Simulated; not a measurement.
Band table of RbLuS$_{2}$

```
Rb Lu S
1.0
     1.95167    1.10406    7.59693
    -2.03932    1.12402    7.61689
    -0.02654   -2.34227    7.62419
Rb Lu S
1 1 2
Direct
  0.00000 0.00000 0.00000
  0.50000 0.50000 0.50000
  0.23030 0.23030 0.23030
  0.76970 0.76970 0.76970
```

Atoms are numbered in the order listed.

The structure is an experimental refinement, used without relaxation. The listed cell was then made from it by scaling, straining or moving an atom.

No spin–orbit coupling, which matters for the heavy atoms here.

Theory: DFT, PBEsol, all-electron LAPW, scalar-relativistic.

Settings: a Γ-centred 9×9×9 k mesh, Fermi–Dirac smearing of 0.01 eV, basis error target 1 meV/atom, no spin polarisation.

Path points, in fractions of the reciprocal vectors: Γ (0.000, 0.000, 0.000), X (0.000, 0.000, -0.500), Y (0.500, 0.500, 0.500), Z (0.000, -0.500, 0.000), R (0.500, 0.000, 0.000), T (0.500, 0.000, 0.500), U (0.000, -0.500, -0.500). Levels in eV from the valence-band top; bands 27 to 51, counted from the lowest band of the run. The gap is 2.15 eV, indirect from Γ to U (0, -0.5, -0.5).

```
# k(1/Å) point b27 b28 b29 b30 b31 b32 b33 b34 b35 b36 b37 b38 b39 b40 b41 b42 b43 b44 b45 b46 b47 b48 b49 b50 b51
0.000 Γ -11.69 -11.29 -9.86 -9.85 -9.47 -3.81 -3.81 -3.79 -3.77 -3.76 -3.75 -3.72 -3.27 -1.73 -1.70 -0.28 -0.03 0.00 3.06 3.54 3.61 3.67 5.39 5.57 5.68
0.184 - -11.63 -11.26 -9.91 -9.87 -9.50 -3.81 -3.80 -3.79 -3.77 -3.76 -3.75 -3.73 -3.14 -1.83 -1.69 -0.51 -0.26 -0.15 3.33 3.47 3.85 4.01 5.10 5.71 6.22
0.367 - -11.48 -11.19 -10.04 -9.91 -9.59 -3.81 -3.80 -3.78 -3.77 -3.77 -3.76 -3.74 -2.87 -2.09 -1.61 -1.36 -0.45 -0.33 3.16 3.89 4.36 4.70 5.21 5.88 5.96
0.551 - -11.32 -11.08 -10.15 -9.96 -9.71 -3.81 -3.79 -3.79 -3.77 -3.76 -3.76 -3.75 -2.82 -2.33 -1.80 -1.52 -0.73 -0.57 2.87 4.42 4.83 4.91 5.58 5.97 6.30
0.734 - -11.30 -10.88 -10.21 -9.99 -9.82 -3.80 -3.79 -3.78 -3.77 -3.76 -3.75 -3.75 -3.16 -2.45 -1.62 -1.48 -0.94 -0.90 2.70 4.31 5.01 5.38 5.86 6.65 6.72
0.918 X -11.31 -10.75 -10.25 -10.01 -9.87 -3.80 -3.79 -3.77 -3.76 -3.75 -3.75 -3.74 -3.34 -2.48 -1.48 -1.38 -1.24 -0.95 2.65 4.19 5.14 5.61 5.98 6.84 7.03
1.130 - -11.31 -10.85 -10.21 -9.99 -9.84 -3.80 -3.79 -3.78 -3.77 -3.76 -3.75 -3.75 -3.18 -2.39 -1.60 -1.47 -1.02 -0.91 2.71 4.31 5.08 5.40 5.76 6.61 6.76
1.341 - -11.38 -10.99 -10.14 -9.96 -9.75 -3.81 -3.79 -3.79 -3.77 -3.76 -3.76 -3.75 -2.76 -2.27 -1.83 -1.50 -0.77 -0.72 2.88 4.61 4.71 4.90 5.69 6.09 6.51
1.553 - -11.60 -11.01 -10.02 -9.91 -9.68 -3.81 -3.80 -3.79 -3.77 -3.77 -3.76 -3.74 -2.74 -2.18 -1.57 -1.29 -0.52 -0.51 3.11 4.02 4.32 4.88 5.22 6.05 6.33
1.764 - -11.84 -10.90 -9.90 -9.87 -9.71 -3.81 -3.81 -3.80 -3.77 -3.76 -3.75 -3.73 -2.82 -1.93 -1.65 -0.78 -0.42 -0.24 3.40 3.84 3.86 4.26 5.03 6.08 6.31
1.976 Y -11.94 -10.81 -9.86 -9.85 -9.75 -3.81 -3.81 -3.81 -3.77 -3.76 -3.75 -3.72 -2.79 -1.68 -1.66 -1.12 -0.13 -0.10 3.61 3.68 3.73 4.00 5.18 6.01 6.26
2.058 - -11.92 -10.85 -9.86 -9.85 -9.72 -3.81 -3.81 -3.81 -3.77 -3.76 -3.75 -3.72 -2.84 -1.69 -1.66 -1.03 -0.12 -0.09 3.60 3.67 3.72 3.92 5.13 6.10 6.16
2.141 - -11.88 -10.96 -9.86 -9.85 -9.64 -3.81 -3.81 -3.80 -3.77 -3.76 -3.75 -3.72 -2.98 -1.70 -1.67 -0.82 -0.09 -0.06 3.58 3.65 3.69 3.72 5.11 5.95 6.05
2.223 - -11.81 -11.10 -9.86 -9.85 -9.55 -3.81 -3.81 -3.80 -3.77 -3.76 -3.75 -3.72 -3.12 -1.71 -1.69 -0.57 -0.06 -0.03 3.40 3.56 3.64 3.69 5.20 5.75 5.86
2.306 - -11.73 -11.23 -9.86 -9.85 -9.49 -3.81 -3.81 -3.79 -3.77 -3.76 -3.75 -3.72 -3.23 -1.72 -1.70 -0.36 -0.04 -0.01 3.16 3.55 3.62 3.68 5.32 5.62 5.73
2.389 Γ -11.69 -11.29 -9.86 -9.85 -9.47 -3.81 -3.81 -3.79 -3.77 -3.76 -3.75 -3.72 -3.27 -1.73 -1.70 -0.28 -0.03 0.00 3.06 3.54 3.61 3.67 5.39 5.57 5.68
2.572 - -11.64 -11.26 -9.92 -9.87 -9.50 -3.81 -3.80 -3.79 -3.77 -3.76 -3.76 -3.73 -3.14 -1.84 -1.67 -0.52 -0.27 -0.13 3.32 3.47 3.88 3.98 5.09 5.72 6.21
2.755 - -11.49 -11.19 -10.04 -9.91 -9.59 -3.81 -3.80 -3.78 -3.77 -3.77 -3.76 -3.74 -2.87 -2.10 -1.58 -1.38 -0.42 -0.34 3.16 3.89 4.39 4.68 5.20 5.87 5.95
2.938 - -11.33 -11.08 -10.14 -9.95 -9.71 -3.81 -3.79 -3.79 -3.77 -3.76 -3.76 -3.75 -2.83 -2.33 -1.81 -1.49 -0.70 -0.58 2.87 4.41 4.83 4.92 5.58 5.96 6.29
3.120 - -11.30 -10.89 -10.21 -9.99 -9.82 -3.80 -3.79 -3.78 -3.77 -3.76 -3.75 -3.75 -3.17 -2.45 -1.63 -1.45 -0.95 -0.87 2.70 4.30 5.01 5.37 5.86 6.65 6.71
3.303 Z -11.31 -10.76 -10.24 -10.00 -9.88 -3.80 -3.79 -3.77 -3.76 -3.75 -3.75 -3.74 -3.35 -2.48 -1.44 -1.37 -1.26 -0.92 2.65 4.19 5.13 5.59 6.01 6.82 7.01
3.494 - -11.27 -10.82 -10.21 -10.01 -9.88 -3.80 -3.79 -3.77 -3.77 -3.75 -3.75 -3.75 -3.25 -2.45 -1.55 -1.44 -1.16 -1.08 2.96 4.42 4.91 5.27 6.13 6.64 6.91
3.684 - -11.18 -10.94 -10.15 -10.06 -9.88 -3.80 -3.79 -3.78 -3.77 -3.76 -3.75 -3.75 -3.06 -2.33 -1.79 -1.55 -1.42 -0.94 3.59 4.36 5.00 5.11 5.89 6.21 6.72
3.875 - -11.17 -10.94 -10.13 -10.08 -9.89 -3.80 -3.79 -3.77 -3.77 -3.76 -3.75 -3.75 -3.07 -2.31 -1.82 -1.53 -1.43 -0.95 3.55 4.39 4.99 5.07 5.90 6.26 6.70
4.065 - -11.26 -10.82 -10.19 -10.03 -9.90 -3.80 -3.79 -3.77 -3.77 -3.75 -3.75 -3.74 -3.25 -2.41 -1.55 -1.46 -1.21 -1.10 2.93 4.38 4.92 5.25 6.14 6.67 6.84
4.256 R -11.30 -10.76 -10.22 -10.02 -9.90 -3.81 -3.79 -3.77 -3.76 -3.75 -3.74 -3.74 -3.35 -2.44 -1.45 -1.36 -1.28 -0.99 2.63 4.15 5.11 5.60 5.97 6.85 6.89
4.441 - -11.28 -10.89 -10.18 -10.01 -9.84 -3.80 -3.79 -3.78 -3.76 -3.76 -3.75 -3.75 -3.17 -2.42 -1.61 -1.45 -0.97 -0.93 2.68 4.27 4.99 5.38 5.81 6.69 6.75
4.626 - -11.31 -11.08 -10.13 -9.97 -9.73 -3.81 -3.79 -3.79 -3.77 -3.76 -3.76 -3.75 -2.81 -2.31 -1.81 -1.49 -0.76 -0.59 2.87 4.38 4.82 4.92 5.53 6.03 6.25
4.811 - -11.49 -11.17 -10.03 -9.92 -9.61 -3.81 -3.80 -3.78 -3.77 -3.77 -3.76 -3.74 -2.84 -2.07 -1.59 -1.38 -0.47 -0.35 3.18 3.85 4.38 4.67 5.27 5.84 5.85
4.996 - -11.64 -11.25 -9.91 -9.88 -9.51 -3.81 -3.81 -3.79 -3.77 -3.76 -3.76 -3.73 -3.13 -1.83 -1.68 -0.51 -0.28 -0.16 3.32 3.49 3.86 3.98 5.14 5.64 6.18
5.181 Γ -11.69 -11.29 -9.86 -9.85 -9.47 -3.81 -3.81 -3.79 -3.77 -3.76 -3.75 -3.72 -3.27 -1.73 -1.70 -0.28 -0.03 0.00 3.06 3.54 3.61 3.67 5.39 5.57 5.68
5.370 - -11.65 -11.23 -9.91 -9.87 -9.51 -3.81 -3.80 -3.79 -3.77 -3.76 -3.76 -3.73 -3.12 -1.85 -1.66 -0.52 -0.30 -0.15 3.34 3.51 3.87 3.98 5.08 5.81 6.09
5.560 - -11.55 -11.09 -10.03 -9.91 -9.64 -3.81 -3.80 -3.79 -3.77 -3.77 -3.76 -3.74 -2.79 -2.11 -1.55 -1.37 -0.48 -0.45 3.18 3.96 4.36 4.77 5.17 5.93 6.23
5.749 - -11.40 -10.98 -10.12 -9.95 -9.77 -3.81 -3.79 -3.79 -3.77 -3.76 -3.76 -3.75 -2.79 -2.32 -1.74 -1.47 -0.74 -0.73 2.77 4.54 4.92 4.96 5.68 6.26 6.45
5.939 - -11.25 -10.96 -10.18 -9.99 -9.82 -3.80 -3.79 -3.79 -3.77 -3.76 -3.75 -3.75 -3.34 -2.24 -1.65 -1.50 -0.87 -0.81 2.35 4.68 5.26 5.37 5.60 6.45 6.61
6.128 T -11.18 -10.97 -10.22 -10.00 -9.80 -3.80 -3.79 -3.77 -3.76 -3.75 -3.75 -3.74 -3.60 -2.19 -1.68 -1.53 -0.81 -0.80 2.17 4.54 5.52 5.52 5.66 6.36 6.51
6.339 - -11.21 -10.92 -10.20 -10.02 -9.85 -3.79 -3.79 -3.77 -3.77 -3.75 -3.75 -3.75 -3.41 -2.25 -1.64 -1.48 -1.13 -0.93 2.60 4.67 5.08 5.44 6.02 6.46 6.69
6.551 - -11.17 -10.94 -10.15 -10.05 -9.88 -3.80 -3.79 -3.78 -3.77 -3.76 -3.75 -3.75 -3.09 -2.28 -1.82 -1.51 -1.44 -0.95 3.50 4.37 4.98 5.28 5.97 6.14 6.72
6.763 - -11.16 -10.94 -10.13 -10.08 -9.89 -3.80 -3.79 -3.78 -3.77 -3.76 -3.75 -3.75 -3.09 -2.26 -1.84 -1.52 -1.43 -0.96 3.47 4.40 4.97 5.24 5.97 6.19 6.64
6.974 - -11.20 -10.91 -10.17 -10.03 -9.88 -3.80 -3.79 -3.77 -3.77 -3.75 -3.75 -3.74 -3.41 -2.20 -1.65 -1.47 -1.18 -0.98 2.57 4.66 5.07 5.42 6.01 6.44 6.70
7.186 U -11.18 -10.95 -10.19 -10.02 -9.84 -3.80 -3.79 -3.77 -3.76 -3.75 -3.74 -3.74 -3.60 -2.13 -1.69 -1.54 -0.87 -0.85 2.15 4.53 5.51 5.53 5.64 6.32 6.49
```

Time and hardware: the run behind this (4 atoms in its input) needed 6.9 min on one thread of Arm Neoverse V2, with a peak memory of 2.8 GiB. The command was `dft run input.yaml --threads 1 --pin off --max-ram 4096MiB --backend cpu --events-out ev --progress --plain --runs-dir out`. The host was shared with other jobs. The program was a development build.
